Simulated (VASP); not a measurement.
A run of VASP 6.6.1 is set up as follows.

run.py

```python
from ase import Atoms
from ase.calculators.vasp import Vasp
from ase.filters import FrechetCellFilter
from ase.optimize import BFGS

atoms = Atoms(
    ['Rh', 'H'],
    cell=[[0.0, 2.0124788818, 2.0124788818], [2.0124788818, 0.0, 2.0124788818], [2.0124788818, 2.0124788818, 0.0]],
    scaled_positions=[[0.0, 0.0, 0.0], [0.5, 0.5, 0.5]],
    pbc=True,
)
calc = Vasp(
    directory='calc',
    xc='rpbe',
    pp='PBE',
    setups={'base': 'minimal', 'Rh': '_pv', 'H': '_h'},
    prec='Accurate',
    encut=980,
    ediff=1e-06,
    ismear=0,
    sigma=0.05,
    lreal=False,
    lasph=True,
    nelm=100,
    algo='Fast',
    isif=2,
    lwave=False,
    lcharg=False,
    lorbit=11,
    lsorbit=True,
    gga_compat=False,
    lmaxmix=4,
    ivdw=11,
    kpts=[8, 8, 8],
    gamma=True,
)
atoms.calc = calc
opt = BFGS(FrechetCellFilter(atoms), trajectory='relax.traj')
converged = opt.run(fmax=0.01, steps=40)
print('converged:', converged)

print('energy (eV):', atoms.get_potential_energy())
print('free energy (eV):', atoms.get_potential_energy(force_consistent=True))
print('forces (eV/A):')
print(atoms.get_forces())
print('stress (eV/A^3, Voigt):', atoms.get_stress())
print('Fermi level (eV):', calc.get_fermi_level())
print('cell (A, degrees):', atoms.cell.cellpar())
print('volume (A^3):', atoms.get_volume())
print('scaled positions:')
print(atoms.get_scaled_positions())
```

Potentials or basis: VASP PAW PBE potentials, release 64 (Rh_pv, H_h).

Run with:

```sh
$ python run.py
```

(1) Estimate the space group after relaxing (to 0.05 Å).

(2) Predict the relaxed cell.

Answers

(1) Fm-3m (No. 225).

(2) a = 2.834 Å, b = 2.834 Å, c = 2.834 Å, α = 60.00°, β = 60.00°, γ = 60.00°.

Caveat: the PAW data sets were made with another functional, which shifts forces and pressure a little.

Time and hardware: the RPBE+D3 cell relaxation with spin-orbit coupling behind this (2 atoms in its input) needed 9.8 min (wall time) on one MPI rank of Intel Xeon 6975P-C (Granite Rapids). The host was shared, so the time is rough.
